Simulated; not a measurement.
# EuZn2P2 (P-3m1): a single-point run

The task is a single-point run on EuZn2P2 (P-3m1). The structure is shown as the input types it.

Computed with an electronic-structure code (DFT PBE, spin-orbit coupling, plane waves, PAW, unless a step's input says otherwise).

## Step 1: Starting point

Symmetry: P-3m1, No. 164, trigonal system. The conventional cell has a = 4.087 Å, b = 4.087 Å, c = 6.845 Å, α = 90.00°, β = 90.00°, γ = 120.00°. Eu (site symmetry -3m) is surrounded by 6 P at 2.98 Å. P (site symmetry 3m) has 4 Zn at 2.45 to 2.53 Å and 3 Eu at 2.98 Å in its first shell of neighbours. Zn (site symmetry 3m) has 4 P at 2.45 to 2.53 Å in its first shell of neighbours.

Structure file:

```cif
data_structure
_symmetry_space_group_name_H-M 'P 1'
_symmetry_Int_Tables_number 1
_cell_length_a 4.0867
_cell_length_b 4.0867
_cell_length_c 6.8451
_cell_angle_alpha 90.000
_cell_angle_beta 90.000
_cell_angle_gamma 120.000
_cell_volume 99.01
loop_
_atom_site_label
_atom_site_type_symbol
_atom_site_fract_x
_atom_site_fract_y
_atom_site_fract_z
_atom_site_occupancy
Eu1 Eu 0.00000 0.00000 0.00000 1
P1 P 0.66667 0.33333 0.73360 1
P2 P 0.33333 0.66667 0.26640 1
Zn1 Zn 0.66667 0.33333 0.36423 1
Zn2 Zn 0.33333 0.66667 0.63577 1
```

## Step 2: Input and run

Contents of input.yaml:

```yaml
crystal:
  lattice:
    - [4.086742088899, -2.886762301813e-11, 0.0]
    - [-2.043371044424, 3.539222467716, 0.0]
    - [0.0, 0.0, 6.8450921778]
  atoms:
    - { symbol: Eu, position: [0.0, 0.0, 0.0], spin: 7.0, spin_axis: [0.0, 0.0, 1.0] }
    - { symbol: P, position: [0.6666666666667, 0.3333333333333, 0.7336042596] }
    - { symbol: P, position: [0.3333333333333, 0.6666666666667, 0.2663957404] }
    - { symbol: Zn, position: [0.6666666666667, 0.3333333333333, 0.3642262068] }
    - { symbol: Zn, position: [0.3333333333333, 0.6666666666667, 0.6357737932] }
basis:
  ecutwfc: 420
  ecutrho_ratio: 1
kpoints:
  mp_grid: { grid: [8, 8, 4] }
hamiltonian:
  xc: pbe
scf:
  occupations: { method: gaussian, width: 0.05 }
  max_iter: 60
output:
  forces: true
  stress: true
magnetization:
  noncollinear: true
  spin_orbit: true
```

On the command line:

```sh
dft run input.yaml --threads 4 --pin off --max-ram 7168MiB --backend cpu --events-out ev --progress --plain --runs-dir out
```

**Question.** How will this run end, and is anything wrong with its input?

The program finished normally, with warnings (cutoff below recommended, stress scf threshold loose). It gives a pressure of 16 GPa, which is large; a structure far from rest gives such values too, whatever the setting.

In the input, basis.ecutrho_ratio is 1. The density cutoff must be at least four times the energy cutoff of the waves.

Run again and compare: set basis.ecutrho_ratio to 4.

Time and hardware: of two timed runs behind this (inputs of 5 atoms), the shorter took 52 s of wall time and the longer 2.6 min, on 4 threads of Arm Neoverse V2. The hosts were shared with other jobs. The program was a development build.
